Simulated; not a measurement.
The system is BiClO.

```xyz
6
Lattice="3.8855 0.0000 0.0000 0.0000 3.8855 0.0000 0.0000 0.0000 7.3489" Properties=species:S:1:pos:R:3 pbc="T T T"
Bi    0.0000    1.9428    4.9308
Bi    1.9428    0.0000    2.4181
Cl    1.9428    0.0000    6.2671
Cl    0.0000    1.9428    1.0818
O     1.9428    1.9428    3.6745
O     0.0000    0.0000    3.6745
```

Base run:

* Program: an electronic-structure code
* Functional: PBEsol
* Potentials or basis: built-in PAW
* Cutoff: 420 eV (not typed: the program's choice for these potentials)
* k mesh: 7 × 7 × 4
* Occupations: fermi-dirac, width 0.05 eV
* Spin: no spin polarisation

Its results: band gap on the k mesh 2.52 eV, indirect (least direct gap 2.92 eV); pressure -0.2 GPa; largest force 0.097 eV/Å.

Problem. The run is repeated on the same cell with these changes: functional from PBEsol to r2SCAN; cutoff from 420 eV (not typed: the program's choice for these potentials) to 500 eV (not typed: the program's choice for these potentials). What comes out?

Solution. Band gap on the k mesh 3.05 eV, indirect (least direct gap 3.47 eV); pressure 1.3 GPa; largest force 0.039 eV/Å.

r2SCAN gives the wider gap, since meta-GGAs in the generalised Kohn-Sham scheme recover part of the derivative discontinuity.

Caveats: spin-orbit coupling is left out, which as a rule narrows the gap of such compounds by several tenths of an eV; the PAW data sets come from PBE, with cores solved anew for the run's functional, which leaves a small shift of forces and pressure.

Wall-clock times with 6 atoms in the input: PBEsol band structure, 22 s; r2SCAN band structure, 28 s. They ran on 2 threads of Arm Neoverse V1. Launch command: `dft run input.yaml --threads 2 --pin off --max-ram 5632MiB --backend cpu --events-out ev --progress --plain --runs-dir out`. Each time covers all that its run computed. The hosts were shared, and the program was a development build.
